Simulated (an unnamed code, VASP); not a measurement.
## CaF2: VASP beside the unnamed code

```
Ca F
1.0
     3.74957    0.00000    0.00000
     0.00000    3.74957    0.00000
     0.00000    0.00000    3.02289
Ca F
1 2
Direct
  0.00000 0.00000 0.50000
  0.50000 0.00000 0.00000
  0.00000 0.50000 0.00000
```

The cell comes from a database or a generator and needn't be the stable form of this composition.

Alike in both runs: task single point; functional PBE; k mesh 7 × 7 × 9; occupations fermi-dirac, width 0.05 eV; no spin polarisation.

|  | VASP | unnamed code |
| --- | --- | --- |
| version | VASP 6.6.1 | unnamed code |
| potentials or method | VASP PAW PBE potentials, release 64 (Ca_sv, F) | unnamed-code PAW |
| plane-wave cutoff (eV) | 520 | 420 |
| valence electrons in the cell | 24 | 24 |

The unnamed code gave:

```
gap on the k mesh at the Fermi level (eV)       : 5.21
least direct gap on the mesh (eV)               : 5.75
pressure (GPa)                                  : -0.2
largest component of the traceless stress (GPa) : 0.09
```

**Question.** What did VASP give for the same quantities?

**Answer.** gap on the k mesh at the Fermi level (eV): 5.20; least direct gap on the mesh (eV): 5.74; pressure (GPa): 0.0; largest component of the traceless stress (GPa): 0.04.

Caveats: an odd mesh through Γ misses points on the zone boundary, where band edges often lie (VASP); odd divisions of the mesh miss points on the zone boundary, where band edges often lie, so the gap on the mesh can be too wide (unnamed code); the pressure holds a Pulay correction of +0.6 GPa for the finite cutoff (unnamed code).

How long it took:

- unnamed code: 0.84 s of wall time on 2 threads of an Intel Xeon 6975P-C (Granite Rapids), started by `dft run input.yaml --threads 2 --pin off --max-ram 5120MiB --backend cpu --events-out ev --progress --plain --runs-dir out`.

Each run was timed once on a host shared with other jobs, which can slow it. A run may also have computed things that aren't shown. The unnamed code was a development build. These times show the scale of the cost.
